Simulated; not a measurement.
**PdAu3: the effect of functional**

The system is PdAu3.

```xyz
4
Lattice="4.0711 0.0000 0.0000 0.0000 4.0711 0.0000 0.0000 0.0000 4.0711" Properties=species:S:1:pos:R:3 pbc="T T T"
Au    2.0355    2.0355    0.0000
Au    2.0355    0.0000    2.0355
Au    0.0000    2.0355    2.0355
Pd    0.0000    0.0000    0.0000
```

The cell comes from a database or a generator and needn't be the stable form of this composition.

Alike in all runs:

```yaml
Program: an electronic-structure code
Task: band structure
Potentials_or_basis: all-electron LAPW, scalar-relativistic
Cutoff: 231 eV
Density_cutoff: 925 eV
Basis_error_allowed: 0.002 eV/atom
k_mesh: 7 × 7 × 7
Occupations: fermi-dirac, width 0.05 eV
Spin: no spin polarisation
```

Question: One run gave: pressure -0.4 GPa. Which functional did it use?
A. r2SCAN
B. LDA
C. PBEsol

Answer: A.

```csv
functional,pressure (GPa)
PBEsol,-5.3
LDA,-10.0
r2SCAN,-0.4
```

Not every run made on this cell is shown here.

Wall time of the runs with 4 atoms in the input: PBEsol band structure, 39 s; LDA band structure, 40 s; r2SCAN band structure, 44 s. They ran on 2 threads of Arm Neoverse V1. The times give a sense of scale, and aren't a controlled comparison. The hosts were shared with other jobs. The program was a development build.
